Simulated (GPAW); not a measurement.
# TaP (I4_1md) in GPAW: single point with PBE

Aim: the single point of TaP with PBE.

Program: GPAW 26.7.0. These are calculated values, not measurements. Logs are shortened: lines on timing, memory, paths and dates and some standing lists are left out, and cuts for length are marked. The log counts tension as positive stress, the text compression.

### Step 1. The crystal as given

The structure is tetragonal, space group I4_1md (No. 109). Conventional cell: a = 3.325 Å, b = 3.325 Å, c = 11.401 Å, α = 90.00°, β = 90.00°, γ = 90.00°. Ta (site symmetry 2mm) has 6 P at 2.53 to 2.54 Å as nearest neighbours. P (site symmetry 2mm) has 6 Ta at 2.53 to 2.54 Å as nearest neighbours.

The cell is a database's computed one.

### Step 2. Single point, PBE

Contents of run.py:

```python
from ase.dft.bandgap import bandgap
from ase.io import read, write
from ase.units import GPa
from gpaw import GPAW, PW

atoms = read('POSCAR')

calc = GPAW(mode=PW(600),
            xc='PBE',
            kpts={'size': (11, 11, 11), 'gamma': True},
            occupations={'name': 'methfessel-paxton', 'order': 0, 'width': 0.019000000000000003},
            nbands=34,
            convergence={'density': 1e-05, 'energy': 1e-05},
            maxiter=150,
            txt='gpaw.txt')
atoms.calc = calc
energy = atoms.get_potential_energy()
forces = atoms.get_forces()
stress = atoms.get_stress()
calc.write('gs.gpw')
write('result.traj', atoms)
print(f'Energy: {energy:.6f} eV')
print('Forces (eV/A):')
print(forces.round(4))
print('Stress (GPa):', (stress / GPa).round(3))
print('Fermi level:', round(calc.get_fermi_level(), 4), 'eV')
print(f'Gap: {bandgap(calc)[0]:.4f} eV, direct: {bandgap(calc, direct=True)[0]:.4f} eV')
```

Contents of POSCAR:

```
TaP
1.0
   -1.6624996000      1.6624996000      5.7006965200
    1.6624996000     -1.6624996000      5.7006965200
    1.6624996000      1.6624996000     -5.7006965200
Ta P
2 2
Direct
    0.7495844200      0.7495844200      0.0000000000
    0.4995844200      0.9995844200      0.5000000000
    0.1664175700      0.1664175700      0.0000000000
    0.9164175700      0.4164175700      0.5000000000
```

Potentials or basis: GPAW PAW data sets (gpaw-data 1.2.1), pw.

Launch:

```sh
$ OMP_NUM_THREADS=1 python run.py
```

gpaw.txt:

```text
__  _  _
 | _ |_)|_||  |
 |__||  | ||/\| - 26.7.0

Input parameters:
  mode=PW(ecut=600.0),
  convergence={'density': 1e-05, 'energy': 1e-05},
  kpts=MonkhorstPack(size=(11, 11, 11), gamma=True),
  maxiter=150,
  nbands=34,
  occupations=Occupations(name='methfessel-paxton', order=0, width=0.019000000000000003),
  xc=XC(name='PBE')

Diagonalizing LCAO Hamiltonian
Converting LCAO to pw mode

       Ta

        P  Ta

       P

Atoms  # Å, Bohr magnetons
|   | symbol |         x |         y |        z |    initial magnetic moments |
|---|--------|-----------|-----------|----------|-----------------------------|
| 0 |     Ta |  0.000000 | -0.000000 | 8.546307 | ( 0.0000,  0.0000,  0.0000) |
| 1 |     Ta |  1.662500 | -0.000000 | 5.695958 | ( 0.0000,  0.0000,  0.0000) |
| 2 |      P | -0.000000 |  0.000000 | 1.897392 | ( 0.0000,  0.0000,  0.0000) |
| 3 |      P |  0.000000 |  1.662500 | 4.747740 | ( 0.0000,  0.0000,  0.0000) |

Unit cell  # Å
| periodic |         x |         y |         z |  lengths |     angles |
|----------|-----------|-----------|-----------|----------|------------|
|      yes | -1.662500 |  1.662500 |  5.700697 | 6.166502 | 148.718864 |
|      yes |  1.662500 | -1.662500 |  5.700697 | 6.166502 | 148.718864 |
|      yes |  1.662500 |  1.662500 | -5.700697 | 6.166502 |  44.825289 |

Number of symmetries: 4
Symmetry operations  # r_c * U_cc + t_c -> r_c
|   | kind |            matrix            |
|---|------|------------------------------|
| 0 |  σ   |  1, 1, 1,  0, 0,-1,  0,-1, 0 |
| 1 |  E   |  1, 0, 0,  0, 1, 0,  0, 0, 1 |
| 2 |  C2  |  0, 1, 0,  1, 0, 0, -1,-1,-1 |
| 3 |  σ   |  0, 0,-1,  1, 1, 1, -1, 0, 0 |

BZ-sampling:
  Number of BZ points: 1331
  Number of IBZ points: 216

  Monkhorst-Pack size: [11, 11, 11]
  Monkhorst-Pack shift: [0, 0, 0]

K-points  # in reciprocal-cell coordinates
|     |                                coordinates |     weight |
|-----|--------------------------------------------|------------|
|   0 | (  0.00000000,   0.00000000,   0.00000000) | 0.00075131 |
|   1 | (  0.09090909,  -0.09090909,  -0.09090909) | 0.00150263 |
|   2 | (  0.09090909,  -0.09090909,   0.00000000) | 0.00300526 |
|   3 | (  0.09090909,  -0.09090909,   0.09090909) | 0.00150263 |
|   4 | (  0.09090909,   0.00000000,  -0.09090909) | 0.00300526 |
|   5 | (  0.09090909,   0.00000000,   0.00000000) | 0.00300526 |
|   6 | (  0.09090909,   0.09090909,  -0.09090909) | 0.00150263 |
|   7 | (  0.18181818,  -0.18181818,  -0.18181818) | 0.00150263 |
|   8 | (  0.18181818,  -0.18181818,  -0.09090909) | 0.00300526 |
|   9 | (  0.18181818,  -0.18181818,   0.00000000) | 0.00300526 |
| ... |                                            |            |
| 215 | (  0.45454545,   0.45454545,   0.45454545) | 0.00601052 |

Plane wave coefficients: 2131
Cutoff: 600.0 eV

Spin-components: 1 (collinear spins)
Bands:           34
Projectors:      22
Spin-degeneracy: 2
Datatype:        complex128

Parallelization:
  kpt:    1
  domain: 1
  band:   1

Density:
  Valence electrons: 36.0
  Components: 1
  Grid points: [35 35 35]
  Charge: 0.0  # |e|

Potential:
  Grid points: [35 35 35]

species:
  Ta:
    name:    Tantalum
    Z:       73.0
    valence: 13
    core:    60
    charge:  0.0  # [|e|]
    compensation charges:
      type: gauss
      rc: 0.42  # [Å]
      lmax: 2
    cutoffs:
      filter: 2.36  # [Å]
      core: 3.45  # [Å]
    projectors
    | kind |    occ | energy [eV] | rcut [Å] |
    |------|--------|-------------|----------|
    |   5s |  2.000 |     -72.790 |    1.365 |
    |   6s |  2.000 |      -5.429 |    1.365 |
    |   5p |  6.000 |     -39.427 |    1.349 |
    |   6p |  0.000 |      -1.396 |    1.349 |
    |   5d |  3.000 |      -3.603 |    1.307 |
    |    d |        |      23.609 |    1.307 |

    Using partial waves for Ta as LCAO basis

  P:
    name:    Phosphorus
    Z:       15.0
    valence: 5
    core:    10
    charge:  0.0  # [|e|]
    compensation charges:
      type: gauss
      rc: 0.30  # [Å]
      lmax: 2
    cutoffs:
      filter: 1.69  # [Å]
      core: 1.81  # [Å]
    projectors
    | kind |    occ | energy [eV] | rcut [Å] |
    |------|--------|-------------|----------|
    |   3s |  2.000 |     -13.968 |    0.953 |
    |   3p |  3.000 |      -5.506 |    0.953 |
    |    s |        |      13.244 |    0.953 |
    |    p |        |      21.705 |    0.953 |
    |    d |        |       0.000 |    0.953 |

    Using partial waves for P as LCAO basis

Reference energy: -866950.710119  # eV

eigensolver:
  PPCG
  Converge bands: occupied
  niter=2

density mixing:
  MSR1-Mixer
  Pratt-step length: 0.05
  Maximum mixing coefficient: 0.75
  Old densities: 10
  SVD Regularization: 0.005
  Good broyden scale: 1.0
  Trust region scale: 1.0
  Backstep threshold: 4.0
  History deletion threshold: 6.0
  Fourier metric: weight=20.0, sigma=0.015

occupation numbers:
  Methfessel-Paxton:
    width: 0.0190  # eV
    order: 0

poisson solver:
  ecut: 4800.0  # eV

xc functional:
  name: PBE with 2 nearest neighbor stencil

convergence criteria:
- Maximum integral of absolute [dens]ity change: 1e-05 electrons / valence electron
- Maximum [total energy] change in last 3 cyles: 1e-05 eV / valence electron
- Maximum integral of absolute [eigenst]ate change: 4e-08 eV^2 / valence electron
maximum number of iterations: 150

SCF iterations
|iter     | |      energy | eigst |  dens |
|---------|-|-------------|-------|-------|
|iter:   1| |  -34.690549 | +0.27 |       |
|iter:   2| |  -34.604575 | -2.15 | -1.19 |
|iter:   3| |  -34.242086 | -1.55 | -1.23 |
|iter:   4| |  -34.254918 | -3.31 | -1.78 |
|iter:   5| |  -34.261141 | -3.56 | -2.09 |
|iter:   6| |  -34.261120 | -4.96 | -2.99 |
|iter:   7| |  -34.261136c| -6.37 | -3.76 |
|iter:   8| |  -34.261119c| -6.82 | -3.59 |
|iter:   9| |  -34.261119c| -7.75c| -4.28 |
|iter:  10| |  -34.261119c| -8.31c| -5.05c|

Converged in 10 steps
Energy contributions relative to reference atoms: (reference = -866950.710119)

Energy contributions:
  Kinetic:          30.986500
  Coulomb:         -30.458009
  Zero:             -0.519737
  External:          0.000000
  Xc:              -34.269805
  Entropy:          -0.000137
  Spinorbit:         0.000000
  ----------------------------
  Free energy:     -34.261188
  Extrapolated:    -34.261119

dipole moment: (-7.739203, -13.144199, 64.577672)  # |e|*Ang

Fermi level: 11.512
Eigenvalues  # (at kpt = [0.000, 0.000, 0.000])
| band index |      eig [eV] | occ [0-2] |
|------------|---------------|-----------|
|          0 |       -56.385 |     2.000 |
|        ... |               |           |
|         10 |         4.474 |     2.000 |
|         11 |         8.139 |     2.000 |
|         12 |         8.980 |     2.000 |
|         13 |         8.980 |     2.000 |
|         14 |         9.025 |     2.000 |
|         15 |         9.535 |     2.000 |
[... 8 lines left out ...]
|         24 |        15.856 |     0.000 |
|         25 |        15.856 |     0.000 |
|        ... |               |           |
|         33 |        24.058 |     0.000 |

No gap
No difference between direct/indirect transitions

Forces  # eV/Ang
|       x |       y |        z |
|---------|---------|----------|
| 0.00000 | 0.00000 | -0.01383 |  # Ta   0
| 0.00000 | 0.00000 | -0.01271 |  # Ta   1
| 0.00000 | 0.00000 |  0.01297 |  # P    2
| 0.00000 | 0.00000 |  0.01357 |  # P    3

Stress tensor  # eV/Ang^3
|         x |         y |         z |
|-----------|-----------|-----------|
| -0.016170 |  0.000000 |  0.000000 |
|  0.000000 | -0.016171 | -0.000000 |
|  0.000000 | -0.000000 | -0.011451 |

# Writing to gs.gpw (mode='')
```

It took 9.9 min on 1 thread of Arm Neoverse V2, shared host; peak memory 0.55 GiB.

What came out:

```yaml
Free_energy: -34.2612 eV
Pressure: 2.3 GPa
Largest_force: 0.014 eV/Å
Band_gap_on_the_k_mesh: none (metal or under the smearing width)
```

Forces in eV/Å, atoms in the order of the input:
```
Ta   0.000  0.000 -0.014
Ta   0.000  0.000 -0.013
P    0.000  0.000  0.013
P    0.000  0.000  0.014
```

Caveat: the program warned that so skewed a cell can give wrong results.
